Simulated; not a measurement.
LaSe:

```xyz
2
Lattice="0.0000 3.0300 3.0300 3.0300 0.0000 3.0300 3.0300 3.0300 0.0000" Properties=species:S:1:pos:R:3 pbc="T T T"
La    0.0000    0.0000    0.0000
Se    3.0300    3.0300    3.0300
```

* Program: an electronic-structure code
* Task: relaxation of cell and atoms
* Functional: PBEsol0
* Potentials or basis: built-in PAW
* Cutoff: 420 eV (not typed: the program's choice for these potentials)
* k mesh: 4 × 4 × 4
* Occupations: fermi-dirac, width 0.05 eV
* Spin: no spin polarisation

At the start: volume 27.82 Å³/atom.

How do energy, volume and symmetry change on relaxing?

It ends after 4 steps and the volume is 27.27 Å³/atom (-2.0 %); space group Fm-3m (No. 225, to 0.05 Å).

The path:
```tsv
step	energy change (eV)	largest force (eV/Å)	volume (Å³)
1	0.0000	0.0000	55.64
2	-0.0054	0.0000	54.59
3	-0.0054	0.0000	54.55
4	-0.0053	0.0000	54.55
```

Final structure:
```
CELL_PARAMETERS angstrom
0.00000 3.01011 3.01011
3.01011 0.00000 3.01011
3.01011 3.01011 0.00000
ATOMIC_POSITIONS crystal
La 0.00000 0.00000 0.00000
Se 0.50000 0.50000 0.50000
```

Caveat: the k mesh is coarse (spacing up to 0.45 Å⁻¹), so the values aren't converged, least of all with exact exchange; the magnetic or orbital state may not be the lowest; the plane-wave basis is chosen anew once the cell has moved, so the energies of steps on either side of that aren't comparable; the PAW data sets come from PBE, with cores solved anew for the run's functional, which leaves a small shift of forces and pressure.

Cost: the PBEsol0 cell relaxation behind this (2 atoms in its input) took 2 min of wall time on one NVIDIA H100 GPU, with 2 threads of AMD EPYC 7R13 (Zen 3). The host was shared with other jobs. The program was a development build.
